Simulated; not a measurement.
Runs of the program on AlAs. Symmetry: F-43m, No. 216, cubic system. The conventional cell has a = 5.661 Å, b = 5.661 Å, c = 5.661 Å, α = 90.00°, β = 90.00°, γ = 90.00°. As (site symmetry -43m) has 4 Al at 2.45 Å as nearest neighbours. Al (site symmetry -43m) has 4 As at 2.45 Å as nearest neighbours.

```tsv
task	level	spin	cutoff (eV)	smearing	points for each segment of the path	gap on the mesh (eV)	pressure (GPa)	V0 of scaled cells (Å³/atom)	B0 (GPa)
Born charges and dielectric tensor	LDA	off	420	fixed	-	(a)	-	-	-
band structure	PBE	off	420	fermi-dirac 0.05 eV	14	1.44	2.6	-	-
equation of state	PBE	SOC, no magnetisation	420	fermi-dirac 0.05 eV	-	-	-	23.50	67
equation of state	revPBE+D3(BJ)	off	420	fermi-dirac 0.05 eV	-	-	-	(b)	76
single point	PBE	off	500	fermi-dirac 0.05 eV	-	1.44	2.6	-	-
```

Alike in all rows: potentials or basis built-in PAW; cell as given; k mesh 8 × 8 × 8.

**Question.** Estimate the missing entries.

**Answer.** (a) 1.35; (b) 22.36.

Caveats: the PAW data sets come from PBE, with cores solved anew for the run's functional, which leaves a small shift of forces and pressure (some runs); the potentials were made for another functional, which shifts forces and pressure (some runs).

A k mesh can miss the band edges, and rows without SOC leave out spin-orbit coupling on As.

Time and hardware: 5 timed runs behind this (inputs of 2 atoms) took 3.8 to 91 s of wall time each (median 23 s), on 2 threads of Intel Xeon at 2.5 GHz (Skylake/Cascade Lake). Of these: PBE single point, 3.8 s; PBE equation of state with spin-orbit coupling, 91 s. The times give a sense of scale, and aren't a controlled comparison. The hosts were shared, so the times are rough. The program was a development build.
